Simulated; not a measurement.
Computed with DFT PBE, scalar-relativistic, plane waves, PAW. All cells share a 420 eV cutoff and Γ-centred k meshes spaced at most about 0.3 Å⁻¹ (about 0.25 or finer for metals, 2π included). No spin polarisation.

All energies are static (0 K, no zero-point motion).

Two relaxed structures of Ti3AlC2:

1. Space group P4/mmm (No. 123), tetragonal, a = 4.061 Å, c = 7.068 Å. Ti on a site of symmetry 4mm is surrounded by 1 Ti at 1.94 Å and 1 Al at 2.57 Å; around Ti on a site of symmetry 4/mmm lie 4 C at 2.03 Å and 4 Al at 2.87 Å; Al has 4 C at 2.03 Å, 2 Ti at 2.57 Å and 4 Ti at 2.87 Å; C is surrounded by 2 Al at 2.03 Å and 2 Ti at 2.03 Å.

2. Space group P6/mmm (No. 191), hexagonal, a = 4.761 Å, c = 5.020 Å. Around Ti lie 4 Ti at 2.38 Å and 4 C at 2.48 Å; around Al lie 2 C at 1.82 Å; around C lie 1 C at 1.38 Å, 1 Al at 1.82 Å and 6 Ti at 2.48 Å.

**Question.** Which form is favoured at zero pressure, and by what margin per atom?

**Answer.** Cell 2 is lower, by 0.45 eV/atom. Cell 1 has space group P4/mmm (No. 123), 19.4 Å³/atom and no gap on its mesh; cell 2 has space group P6/mmm (No. 191), 16.4 Å³/atom and no gap. Counting C atoms around Al and Ti (those within 1.25 times the shortest such distance or 1.15 times the sum of covalent radii; the shortest distance is added where it is long for a bond; a slash parts the counts of unlike sites), cell 1 has Ti 4/4 from 3.3 Å, Al 4 and cell 2 has Ti 4, Al 2. Cell 2 holds C–C pairs (shortest 1.38 Å); in cell 1 the shortest C–C distance is 2.87 Å. The denser one is the lower, and pressure would at first widen the difference. Even the lower one lies +0.74 eV/atom against the reference forms of the elements (uncorrected), so neither is stable at this level. Both come from invented guesses. The lowest form computed isn't among them: it has the MAX phase (312) type, space group P6_3/mmc (No. 194), 12.8 Å³/atom, is reached from a cell as deposited in COD and lies 1.52 eV/atom below the best shown.

Cells relaxed within their symmetry can be saddle points. Some candidate types were left out of the draw beforehand, so a known form may be missing.
